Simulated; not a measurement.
**RbCl (Pm-3m)**

Level of theory: DFT PBE, scalar-relativistic, plane waves, PAW.

Cutoff 420 eV; k points 6×6×6 on the computed 2-atom cell (Γ-centred); Gaussian smearing, width 0.02 eV; no spin polarisation.

The structure is relaxed at this level of theory with its symmetry kept. This CsCl-type form isn't the usual stable structure of the compound.

Space group Pm-3m (No. 221). a = 3.998 Å, b = 3.998 Å, c = 3.998 Å, α = 90.00°, β = 90.00°, γ = 90.00°
```tsv
atom	site	symmetry	x	y	z
Rb	1a	m-3m	0.0000	0.0000	0.0000
Cl	1b	m-3m	0.5000	0.5000	0.5000
```

* Space group: Pm-3m (No. 221)
* Volume per atom: 31.96 Å³
* Formation energy from the elements' standard states (uncorrected): -1.924 eV/atom
* Kohn–Sham band gap: 4.76 eV, indirect from M to Γ
* Löwdin character of the top 1 eV of the valence band: Cl 3p 96 %
* Löwdin character of the lowest 1 eV of the conduction band: Rb 5s 75 %, Cl 3s 15 %, unprojected 4 %
* Electron masses at the edge by Cartesian direction of the standard setting (m_e; degenerate bands sorted by energy; no spin-orbit coupling): x: 0.38; y: 0.38; z: 0.38
* Hole masses at the edge by Cartesian direction of the standard setting (m_e; degenerate bands sorted by energy; no spin-orbit coupling): x: 0.69; y: 5.0; z: 5.0
* Bulk modulus: 16.5 GPa
* Its pressure derivative: 4.9
* Electronic dielectric constant xx, yy, zz of the standard setting (independent particles): 2.8, 2.8, 2.8
* Bader charges (e): Rb (1 in the cell) 0.84, Cl (1 in the cell) -0.84

Run times: 14 of the runs behind this needed 1.1 to 11 s of wall time each (median 1.7 s), on one thread of Arm Neoverse V1 (where recorded). For example: PBE single point (8 runs), 1.1 to 11 s each; PBE cell relaxation, 5.1 s. Each time covers all that its run computed. Some hosts were shared, and the program was a development build.
